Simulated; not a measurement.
## AlN: the change of energy above lowest point with volume scale

Free energy against uniform scaling of the volume at fixed shape and fractions; periodic cell, basis, potentials, k mesh and filling as listed. The results are calculated, by an electronic-structure code.

The cell before it is scaled or strained (space group Fm-3m, No. 225):
```
CELL_PARAMETERS angstrom
0.00000 1.96900 1.96900
1.96900 0.00000 1.96900
1.96900 1.96900 0.00000
ATOMIC_POSITIONS crystal
Al 0.00000 0.00000 0.00000
N 0.50000 0.50000 0.50000
```

Settings of every row: functional PBEsol; dispersion none; potentials all-electron LAPW; k mesh 8x8x8; k shift 0x0x0; occupations fixed; smearing width 0 eV; spin none; SCF threshold exponent -9.

Limits: minimum outside the range.

```csv
row,volume scale,V (Å³/atom),energy above lowest point (meV/atom)
1,0.94,7.176,147.1
2,0.96,7.328,104.4
3,0.98,7.481,?
4,1,7.634,42.9
5,1.02,7.786,22.6
6,1.04,7.939,8.5
7,1.06,8.092,0
```

Question: what energy above lowest point should row 3 give?

Worked fit of energy above lowest point. Take u = (V_r/V)^(2/3) − 1 with V_r = 7.71 Å³ an atom, which is twice the finite (Eulerian) strain; such expansions in the strain, on which the Birch-Murnaghan equation of state is built, carry the rest volume and the bulk modulus. The shown rows have u = 0.04901, 0.03446, 0.00663, -0.00652, -0.01932, -0.03172. Least squares give energy above lowest point = 31.91 + 1533.5 × u + 16639 × u² meV/atom; a straight line predicts inner rows, each left out in turn, worse (root mean square 10 against 0.12 meV/atom). The rows lie off it by 0.1, -0.1, 0.1, 0.0, 0.0, 0.0. The withheld row has u = 0.0203, so the fit gives 31.91 + 1533.5 × (0.0203) + 16639 × (0.0203)² = 69.9 meV/atom.

The calculation gave 69.9 meV/atom. The fit meets it to the printed digit.

Time and hardware: 7 timed runs behind this (inputs of 2 atoms) needed 2.8 to 3.5 s of wall time each (median 3.3 s), on one thread of Intel Xeon at 2.3 GHz. The hosts were shared, and the program was a development build.
